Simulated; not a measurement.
Calculated with an electronic-structure code: Sr2H6Ru, settings compared

The command:

```bash
dft run input.yaml --threads 1 --pin off --max-ram 2560MiB --backend cpu --events-out ev --progress --plain --runs-dir out
```

Input:

```yaml
crystal:
  lattice:
    - [0.0, 3.84092523, 3.84092523]
    - [3.84092523, 0.0, 3.84092523]
    - [3.84092523, 3.84092523, 0.0]
  atoms:
    - { symbol: Ru, position: [0.0, 0.0, 0.0] }
    - { symbol: Sr, position: [0.25, 0.25, 0.25] }
    - { symbol: Sr, position: [0.75, 0.75, 0.75] }
    - { symbol: H, position: [0.777, 0.223, 0.223] }
    - { symbol: H, position: [0.223, 0.777, 0.223] }
    - { symbol: H, position: [0.223, 0.777, 0.777] }
    - { symbol: H, position: [0.777, 0.223, 0.777] }
    - { symbol: H, position: [0.223, 0.223, 0.777] }
    - { symbol: H, position: [0.777, 0.777, 0.223] }
  symmetry: { tolerance: 0.0003 }
kpoints:
  mp_grid: { grid: [4, 4, 4], shift: [0, 0, 0] }
magnetization:
  spin_polarized: false
scf:
  occupations: { method: fermi_dirac }
hamiltonian:
  pseudopotentials: { kind: paw }
  xc: r2scan
basis:
  ecutwfc: 500
output:
  forces: true
  stress: true
  eigenvalues: true
```

Origin of the cell: a database entry, scaled a little.

The smearing width isn't typed, so it takes its default of 0.1 eV.

Output of this run (shortened):

```
Pseudopotentials: kind: paw
Pseudopotential: Ru, paw, valence charge 16, recommended cutoff 500 eV (meta_gga), Ru.paw
Pseudopotential: Sr, paw, valence charge 10, recommended cutoff 500 eV (meta_gga), Sr.paw
Pseudopotential: H, paw, valence charge 1, recommended cutoff 500 eV (meta_gga), H.paw
Functional definition: r2SCAN
  exchange = r2scan_x(k0 = k0, k1 = k1, a1 = a1)
  correlation = r2scan_c
Crystal: 9 atoms, lattice volume = 113.328 Å³
Basis set: ecut = 500 eV, 2891 PW (Γ), exchange–correlation on 160×160×160 points (64 copies of the dense FFT grid, shifted against one another)
Bands: 30, of which v1, the nominal top of the filled ones, is band 21 counted from 1 (20 counted from 0)
Symmetry: 48 space group operations
[… 10 lines left out …]
Initial density: superposition of atomic densities (neutral atoms: chi_scale 0, normalization atom), corrected by the library's trained network
Functional: x = r2scan, c = r2scan; τ floored in thin density (d = 2e-4 eV/Å³)
SCF iter   1: F=—  HF=-13102.850751 eV  Δρ=4.93e-3  dr2=2.82e-2  dr2_τ=8.86e-2  defer=1
SCF iter   2: F=—  HF=-13102.907885 eV  Δρ=4.83e-3  dr2=3.24e-2  dr2_τ=2.44e-3  defer=20
SCF iter   3: F=—  HF=-13102.906926 eV  Δρ=3.34e-3  dr2=1.92e-2  dr2_τ=1.92e-3  defer=20
SCF iter   4: F=—  HF=-13102.904720 eV  Δρ=1.26e-3  dr2=2.00e-3  dr2_τ=7.13e-5  defer=12
SCF iter   5: F=—  HF=-13102.904589 eV  Δρ=2.69e-4  dr2=8.60e-5  dr2_τ=3.50e-6  defer=12
SCF iter   6: F=—  HF=-13102.904584 eV  Δρ=6.92e-5  dr2=3.24e-6  dr2_τ=3.65e-7  defer=12
SCF iter   7: F=—  HF=-13102.904585 eV  Δρ=1.59e-5  dr2=1.95e-7  dr2_τ=7.25e-9  defer=12
SCF iter   8: F=-13102.904585 eV  HF=-13102.904585 eV  Δρ=6.81e-7  dr2=2.90e-10  dr2_τ=3.79e-10
SCF 1 converged in 8 iterations: F = -13102.904585 eV  dr2 = 2.90e-10
SCF converged after 8 iterations
Free energy (F): -13102.904585 eV
Harris-Foulkes:  -13102.904585 eV  (|F-HF|=8.19e-11)
Internal energy: -13102.904581 eV  (E = F + TS)
E sigma→0 (E₀):  -13102.904583 eV
Entropy (-TS):   -0.000004 eV (-0.000 meV/atom)
Fermi energy:    7.598671 eV
--- Per-component energies (eV) ---
  E_band       = -515.344470
  E_kinetic    = 1087.758953
  E_local      = -4007.161543  (includes V_loc(G=0)·N_el)
  E_nonlocal   = 752.766860
  E_hartree    = 1313.371097
  E_xc         = -568.358040
  E_vxc        = -701.569595  (∫ρ·V_xc dr)
  E_paw        = -8913.056208  (= ΣΔE_a)
  E_vpaw       = -315.142035  (= ΣTr[D̂ρ^β])
  E_aug_tail   = -0.002455  (compensation charges beyond the density's cutoff)
  E_vtau       = 41.263260  (kinetic-family band-sum trace: ∫τ·v_τ [+ j·A + Jᵃ·Aᵃ] dr)
  E_ewald      = -2767.620216
  E_core_change = -0.603029  (= ΣΔE_core)
  E_smearing   = -0.000004  (= −TS)
  Σ components = -13102.904585   (vs F -13102.904585, Δ=0.00e0)
--- Forces (eV/Å), atoms counted from 1 ---
  atom   1  Ru    -0.000000     0.000000    -0.000000
[… 3 lines left out …]
  atom   5  H     -0.000000     0.075353    -0.000000
  atom   6  H     -0.075353    -0.000000    -0.000000
  atom   7  H      0.000000    -0.075353    -0.000000
  atom   8  H      0.000000     0.000000     0.075353
  atom   9  H     -0.000000     0.000000    -0.075353
  max |Σ_I F_I| component: 6.94e-17 eV/Å
--- Stress (GPa, compression-positive) ---
       -1.431614      -0.000000      -0.000000
        0.000000      -1.431614      -0.000000
        0.000000      -0.000000      -1.431614
  P = ⅓ Tr σ = -1.4316 GPa (-14.316 kbar)
```

The same input was run again with these changes:

1. `basis.ecutwfc` 500 → "33.1 Ry"; `scf.occupations.method` fermi_dirac → cold; `scf.occupations.width` default → 0.001
2. `scf.mixing.algorithm` default → msr1; `scf.mixing.beta` default → 0.3; `scf.mixing.ndim` default → 8; `scf.lower_state_search` default → light; `kpoints.mp_grid.grid` [4, 4, 4] → [3, 3, 3]
3. `kpoints.mp_grid.grid` [4, 4, 4] → [6, 6, 6]
4. `scf.initial_density.chi_scale` default → 0.3; `crystal.symmetry` { tolerance: 0.0003 } → { detect: false }

```csv
run,end,SCF iterations,P (GPa),max force component (eV/Å),moment (μB),ΔE(σ→0) (meV/atom)
base,converged,8,-1.43,0.075,–,0
1,converged,7,-1.43,0.076,–,0.85
2,converged,8,-1.42,0.075,–,0.25
3,converged,8,-1.43,0.075,–,-0.01
4,converged,9,-1.43,0.075,–,0.00
```

Energies are compared only where functional, datasets, charge and starting cell are the same.

Run 1: the cutoff lies below the datasets' advice.

The base run took 9 s on 1 thread of Intel(R) Xeon(R) Platinum 8259CL CPU @ 2.50GHz (Skylake/Cascade Lake) (shared host), peak memory 0.74 GiB, from the program's own first density.
